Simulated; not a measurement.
# ZnGaNO: the cost of one run

Program: an electronic-structure code. Level of theory: DFT, plane waves, PAW, no spin polarisation. These are calculated values, not measurements.

**1. The system as given**

The cell holds 16 atoms (Ga4N4O4Zn4): a = 6.454 Å, b = 5.541 Å, c = 5.230 Å, α = 90.00°, β = 90.00°, γ = 90.00°.

As a file:

```xyz
16
Lattice="6.4539 0.0000 0.0000 0.0000 5.5408 0.0000 0.0000 0.0000 5.2296" Properties=species:S:1:pos:R:3 pbc="T T T"
Zn    1.6135    0.9693    2.5653
Zn    1.6135    4.5714    5.1801
Ga    0.0000    1.9294    0.0352
Ga    0.0000    3.6114    2.6500
N     0.0000    1.8660    1.9204
N     0.0000    3.6748    4.5353
O     1.6135    0.9999    4.6518
O     1.6135    4.5408    2.0370
Zn    4.8404    0.9693    2.5653
Zn    4.8404    4.5714    5.1801
Ga    3.2269    1.9294    0.0352
Ga    3.2269    3.6114    2.6500
N     3.2269    1.8660    1.9204
N     3.2269    3.6748    4.5353
O     4.8404    0.9999    4.6518
O     4.8404    4.5408    2.0370
```

**2. Run 1: PBEsol**

Contents of input.yaml:

```yaml
crystal:
  lattice:
    - [6.4538838927, 0.0, 0.0]
    - [0.0, 5.540766219, 0.0]
    - [0.0, 0.0, 5.2296242961]
  atoms:
    - { symbol: Zn, position: [0.25, 0.1749431111, 0.4905283895] }
    - { symbol: Zn, position: [0.25, 0.8250568889, 0.9905283895] }
    - { symbol: Ga, position: [0.0, 0.3482126605, 0.0067260416] }
    - { symbol: Ga, position: [0.0, 0.6517873395, 0.5067260416] }
    - { symbol: "N", position: [0.0, 0.3367708346, 0.3672230891] }
    - { symbol: "N", position: [0.0, 0.6632291654, 0.8672230891] }
    - { symbol: O, position: [0.25, 0.1804696353, 0.8895184798] }
    - { symbol: O, position: [0.25, 0.8195303647, 0.3895184798] }
    - { symbol: Zn, position: [0.75, 0.1749431111, 0.4905283895] }
    - { symbol: Zn, position: [0.75, 0.8250568889, 0.9905283895] }
    - { symbol: Ga, position: [0.5, 0.3482126605, 0.0067260416] }
    - { symbol: Ga, position: [0.5, 0.6517873395, 0.5067260416] }
    - { symbol: "N", position: [0.5, 0.3367708346, 0.3672230891] }
    - { symbol: "N", position: [0.5, 0.6632291654, 0.8672230891] }
    - { symbol: O, position: [0.75, 0.1804696353, 0.8895184798] }
    - { symbol: O, position: [0.75, 0.8195303647, 0.3895184798] }
kpoints:
  mp_grid: { grid: [2, 2, 4] }
hamiltonian:
  xc: pbesol
scf:
  occupations: { method: fermi_dirac, width: 0.112 }
md:
  ensemble: nvt_langevin
  temperature: 1300
  timestep: 1.5
  n_steps: 30
  initial_velocities: maxwell_boltzmann
  seed: 3257
```

The run is started by

```sh
> dft run input.yaml --threads 4 --pin off --max-ram 4608MiB --backend cpu --events-out ev --progress --plain --runs-dir out
```

What time and memory should one allow on 4 threads of Arm Neoverse N1, shared host?

About 3.7 min, with a peak of 0.78 GiB.
